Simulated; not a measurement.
Input and command of a calculation (plane waves; scalar-relativistic PAW potentials unless the input names others):

```yaml
crystal:
  lattice:
    - [0.0, 1.9920465905, 1.9920465905]
    - [1.9920465905, 0.0, 1.9920465905]
    - [1.9920465905, 1.9920465905, 0.0]
  atoms:
    - { symbol: Pd, position: [0.0, 0.0, 0.0] }
basis:
  ecutwfc: 500
kpoints:
  mp_grid: { grid: [18, 18, 18] }
hamiltonian:
  xc: r2scan
scf:
  occupations: { method: fixed }
  max_iter: 80
output:
  forces: true
  eigenvalues: true
  stress: true
```

```bash
dft run input.yaml --threads 1 --pin off --max-ram 2560MiB --backend cpu --events-out ev --progress --plain --runs-dir out
```

Abridged log:
```
Pseudopotentials: kind: paw
Pseudopotential: Pd, paw, valence charge 18, recommended cutoff 500 eV (meta_gga)
Functional definition: r2SCAN
Crystal: 1 atom, lattice volume = 15.810 Å³
Basis set: ecut = 500 eV, 411 PW (Γ), exchange–correlation on 96×96×96 points (64 copies of the dense FFT grid, shifted against one another)
Bands: 13, of which v1, the nominal top of the filled ones, is band 9 counted from 1 (8 counted from 0)
Symmetry: 48 space group operations
Space group: Fm-3m (ITA 225), of the structure as read, at distance tolerance 2.5e-5 Å
k-points: 195 of 5832
Initial density: superposition of atomic densities (neutral atoms: chi_scale 0, normalization atom), corrected by the library's trained network
Initial wavefunctions: pseudopotential atomic-orbital guess
Functional: x = r2scan, c = r2scan; τ floored in thin density (d = 2e-4 eV/Å³)
SCF iter   1: F=—  HF=-6985.437812 eV  |F-HF|=—  |Δ(HF+E_count)|=         —  Δρ=3.38e-2  dr2=9.81e-2  dr2_τ=8.08e-3  ethr=1.77e-3  ⟨swp⟩=4.9  Hψ=13398  notcnv=0  defer=356
SCF iter   2: F=—  HF=-6985.443496 eV  |F-HF|=—  |Δ(HF+E_count)|=   5.68e-3  Δρ=1.96e-2  dr2=2.95e-2  dr2_τ=4.08e-3  ethr=5.45e-4  ⟨swp⟩=2.4  Hψ=5089  notcnv=0  defer=383
SCF iter   3: F=—  HF=-6985.436043 eV  |F-HF|=—  |Δ(HF+E_count)|=   7.45e-3  Δρ=9.38e-3  dr2=3.01e-3  dr2_τ=2.57e-4  ethr=1.64e-4  ⟨swp⟩=2.1  Hψ=3865  notcnv=0  defer=385
SCF iter   4: F=—  HF=-6985.435865 eV  |F-HF|=—  |Δ(HF+E_count)|=   1.78e-4  Δρ=1.62e-3  dr2=2.07e-4  dr2_τ=1.19e-5  ethr=1.67e-5  ⟨swp⟩=2.0  Hψ=2976  notcnv=0  defer=387
SCF iter   5: F=—  HF=-6985.435833 eV  |F-HF|=—  |Δ(HF+E_count)|=   3.18e-5  Δρ=1.64e-4  dr2=2.69e-6  dr2_τ=1.17e-7  ethr=1.15e-6  ⟨swp⟩=2.8  Hψ=3797  notcnv=0  defer=189
SCF iter   6: F=—  HF=-6985.435832 eV  |F-HF|=—  |Δ(HF+E_count)|=   9.70e-7  Δρ=1.19e-5  dr2=1.16e-8  dr2_τ=1.27e-9  ethr=5.56e-10  ⟨swp⟩=4.2  Hψ=12586  notcnv=0
SCF iter   7: F=-6985.435832 eV  HF=-6985.435832 eV  |F-HF|=2.91e-10  |Δ(HF+E_count)|=   3.34e-8  Δρ=2.25e-6  dr2=7.00e-10  dr2_τ=8.10e-11  ethr=6.45e-11  ⟨swp⟩=2.0  Hψ=8116  notcnv=0
SCF 1 converged in 7 iterations: F = -6985.435832 eV  dr2 = 7.00e-10
SCF converged after 7 iterations
Free energy (F): -6985.435832 eV
Harris-Foulkes:  -6985.435832 eV  (|F-HF|=2.91e-10)
Internal energy: -6985.435832 eV  (E = F + TS)
E sigma→0 (E₀):  -6985.435832 eV
Fermi energy:    18.149515 eV
--- Forces (eV/Å), atoms counted from 1 ---
  atom   1  Pd     0.00000000     0.00000000     0.00000000
--- Stress (GPa, compression-positive) ---
       -4.035100       0.000000       0.000000
        0.000000      -4.035100       0.000000
        0.000000       0.000000      -4.035100
  P = ⅓ Tr σ = -4.0351 GPa (-40.351 kbar)
```

What should be changed?

The fault is fixed occupations on a metal: they fill the same number of bands at every k-point, while the true filling differs from point to point (scf.occupations: {"method": "gaussian", "width": 0.1} → {"method": "fixed"}, the first being the value of the sound run). Setting it back cures it. The log, from which this was withheld above, says: «WARN: a fill by count may have filled part of one level: at k-index 2 the highest filled band, 16.679027 eV, and the lowest empty band, 16.679027 eV, stand 3.553e-15 eV apart, within the solve's uncertainty, 3.162e-4 eV. If they are one level, whatever splits it, however little, can move the result. A smearing (`scf.occupations.method` with a `width`) well over the split that the run's distortions make …» The run converged all the same, with an energy at zero smearing 276 meV/atom above the reference's, pressure -4.04 GPa, largest force 0.000 eV/Å, no gap on the mesh, so convergence alone doesn't show that an input is right. A reference run from the same start on usual settings converged with pressure -9.21 GPa, largest force 0.000 eV/Å, no gap on the mesh.

The run took 6.8 s on 1 thread of Arm Neoverse V2, with other jobs on the host, peak memory 0.36 GiB.